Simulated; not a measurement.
# Cu3Pd: the effect of functional

The system is Cu3Pd.

```
Pd Cu
1.0
     3.71444    0.00000    0.00000
     0.00000    3.71444    0.00000
     0.00000    0.00000    3.71444
Pd Cu
1 3
Direct
  0.00000 0.00000 0.00000
  0.50000 0.50000 0.00000
  0.50000 0.00000 0.50000
  0.00000 0.50000 0.50000
```

The cell isn't the ideal one: volume scaled by 1.02.

Alike in all runs:

```yaml
Program: an electronic-structure code
Task: single point
Potentials_or_basis: built-in PAW
k_mesh: 7 × 7 × 7
Occupations: fermi-dirac, width 0.05 eV
Spin: no spin polarisation
```

```csv
functional,cutoff,pressure (GPa)
LDA,420 eV (not typed: the program's choice for these potentials),-13.3
PBEsol,420 eV (not typed: the program's choice for these potentials),?
r2SCAN,500 eV (not typed: the program's choice for these potentials),-5.1
```

What does the run with functional PBEsol give?

Pressure -7.5 GPa.

Caveats: the PAW data sets come from PBE, with cores solved anew for the run's functional, which leaves a small shift of forces and pressure.

Wall times with 4 atoms in the input: LDA single point, 2.4 s; PBEsol single point, 2.4 s; r2SCAN single point, 6.1 s. They ran on one thread of Intel Xeon at 2.3 GHz. The times give a sense of scale, and aren't a controlled comparison. The hosts were shared with other jobs. The program was a development build.
